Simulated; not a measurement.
**Elastic constants of NaHg2: input and output**

Theory: DFT PBEsol, scalar-relativistic, plane waves, PAW.

Launched with:
```bash
dft run input.yaml --threads 1 --pin off --max-ram 3072MiB --backend cpu --events-out ev --progress --plain --runs-dir out
```

Input (bare energies are in eV):
```yaml
crystal:
  lattice:
    - [5.046021319, 0.0, 0.0]
    - [-2.5230106595, 4.3699826503, 0.0]
    - [0.0, 0.0, 3.1756561871]
  atoms:
    - { symbol: Na, position: [0.0, 0.0, 0.0] }
    - { symbol: Hg, position: [0.3333333333, 0.6666666667, 0.5] }
    - { symbol: Hg, position: [0.6666666667, 0.3333333333, 0.5] }
basis:
  ecutwfc: 420
kpoints:
  mp_grid: { grid: [12, 12, 14] }
hamiltonian:
  xc: pbesol
scf:
  occupations: { method: fermi_dirac, width: 0.15 }
output:
  forces: true
  stress: true
  eigenvalues: true
elastic:
  mode: relaxed_ion
  amplitude: 0.005
  stencil: two_point
```

From the output:
```
--- Elastic constants: 3 strain directions × 2 members + reference (group order 24) ---
  dense FFT box of the reference and of every strained cell: 36×36×24
  strains applied: 11, 33, 23; error gains: componentwise 1.00 (the most a stress slope's error grows in a printed constant), spectral 1.41 (1 for all six strains in a standard setting)
  C = ∂σ_k/∂η_j (tension-positive GPa; Voigt order 11 22 33 23 13 12):
        64.976     32.770     16.166      0.000     -0.000      0.000
        32.770     64.976     16.166     -0.000     -0.000     -0.000
        16.175     16.175     46.260      0.000     -0.000     -0.000
         0.000     -0.000     -0.000      9.833      0.000      0.000
        -0.000      0.000     -0.000      0.000      9.833     -0.000
        -0.000     -0.000      0.000      0.000     -0.000     16.103
  reference stress σ⁰ (GPa):     -0.001     -0.001     -0.007     -0.000     -0.000      0.000
  C* (energy form; C + prestress term) asymmetry max|C*_kj − C*_jk| = 2.055e-3 GPa — a small one proves nothing (zero by symmetry where the batch's group is 432, −43m or m−3m); a large one is finite-difference/SCF noise where every solve ...
  moduli (Voigt/Reuss/Hill, GPa): K = 34.05/31.84/32.94   G = 14.56/13.20/13.88   E = 36.52   ν = 0.315
  mechanically stable: yes (min eigenvalue of sym C = 9.83 GPa)
  the stresses are not corrected for the forces that the relaxations left standing (`elastic.f_tol`)
  strain η (Voigt 11):  stress-route row diagonal C_11 = 64.98 GPa, energy-path curvature d²(F+E_count+ΔE)/dδ²/Ω₀ = 65.01 GPa
         δ    σ_11 (GPa) F (eV) n_scf n_hpsi n_pw
    -5.000e-3      -0.3318      -28812.7262703       8  160500   1390   relax 3 steps, max|allowed force component| 1.40e-5 eV/Å
     5.000e-3       0.3180      -28812.7262816       7  151280   1410   relax 3 steps, max|allowed force component| 3.56e-6 eV/Å
  strain η (Voigt 33):  stress-route row diagonal C_33 = 46.26 GPa, energy-path curvature d²(F+E_count+ΔE)/dδ²/Ω₀ = 46.39 GPa
         δ    σ_33 (GPa) F (eV) n_scf n_hpsi n_pw
    -5.000e-3      -0.2475      -28812.7263572      11   96247   1402   relax 0 steps, max|allowed force component| 1.97e-16 eV/Å
     5.000e-3       0.2151      -28812.7264018       9   81698   1402   relax 0 steps, max|allowed force component| 1.11e-16 eV/Å
  strain η (Voigt 23):  stress-route row diagonal C_44 = 9.83 GPa, energy-path curvature d²(F+E_count+ΔE)/dδ²/Ω₀ = 9.90 GPa
         δ    σ_23 (GPa) F (eV) n_scf n_hpsi n_pw
    -5.000e-3      -0.0492      -28812.7265778       7  242918   1395   relax 2 steps, max|allowed force component| 9.21e-6 eV/Å
     5.000e-3       0.0492      -28812.7265778       7  242708   1395   relax 2 steps, max|allowed force component| 9.21e-6 eV/Å
```

The run took 10 min on 1 thread of Arm Neoverse V2, with other jobs on the host, peak memory 1.1 GiB.

In a metal, frequencies and elastic constants depend on the k mesh and the smearing, soft modes and shear constants most. Spin–orbit coupling is left out, which can shift energies with elements as heavy as these.

The least eigenvalue is 9.8 GPa; in a metal on this mesh the verdict on stability isn't firm within about 20 GPa or a tenth of the bulk modulus.